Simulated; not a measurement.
Al2ZnSe4 (I-4) from a database of computed structures was relaxed with 4 functionals, cell and atoms free, the symmetry of the start kept (meshes: PBE 6×6×6, r2SCAN 6×6×6, PBEsol 6×6×6, LDA 6×6×6). No spin polarisation and no zero-point or thermal motion.

The r2SCAN result:
```
CELL_PARAMETERS angstrom
-2.78631 2.78631 5.45067
2.78631 -2.78631 5.45067
2.78631 2.78631 -5.45067
ATOMIC_POSITIONS crystal
Al 0.25000 0.75000 0.50000
Al 0.50000 0.50000 0.00000
Zn 0.00000 0.00000 0.00000
Se 0.39272 0.88252 0.01265
Se 0.11748 0.13013 0.51021
Se 0.61993 0.60728 0.48979
Se 0.86987 0.38007 0.98735
```

It is tetragonal, I-4 (No. 82); conventional cell a = 5.573 Å, c = 10.901 Å, 24.18 Å³ an atom. Around Al lie 4 Se at 2.40 Å; around Zn lie 4 Se at 2.47 Å; around Se lie 2 Al at 2.40 Å and 1 Zn at 2.47 Å.

Q: Order the functionals by the relaxed volume, smallest first.
A. LDA
B. PBEsol
C. r2SCAN
D. PBE

A: A (22.76 Å³/atom), B (23.54 Å³/atom), C (24.18 Å³/atom), D (24.83 Å³/atom).

Q: What lattice does PBE give?

A: a = 5.626 Å, c = 10.985 Å; the volume differs by +2.7 % from r2SCAN's. Al has 4 Se at 2.42 Å; Al has 4 Se at 2.43 Å; Zn has 4 Se at 2.50 Å (further sites aren't listed).

Q: How does the cell change with PBEsol?

A: a = 5.519 Å, c = 10.821 Å; the volume differs by -2.6 % from r2SCAN's. Al is surrounded by 4 Se at 2.41 Å; Zn is surrounded by 4 Se at 2.45 Å (further sites aren't listed).

Q: Held at the r2SCAN cell, what mean stress do LDA and PBE find, and does its sign point to their own minimum?

A: Yes. LDA -2.29 GPa, and its relaxed volume is -5.9 % from r2SCAN's; PBE +1.84 GPa, and its relaxed volume is +2.7 % from r2SCAN's. Compression counts positive, so a positive stress asks for a larger cell.

Wall-clock times with 7 atoms in the input: LDA single point, 18 s; PBE band structure, 30 s; LDA relaxation, 58 s; PBE relaxation, 60 s; PBEsol relaxation, 70 s; r2SCAN relaxation, 2.3 min. They ran on 2 threads of AMD EPYC 7R13 (Zen 3). Launch command: `dft run input.yaml --threads 2 --pin off --max-ram 29491MiB --backend cpu --events-out ev --progress --plain --runs-dir out`. This isn't a like-for-like benchmark. The hosts were shared with other jobs. The program was a development build.
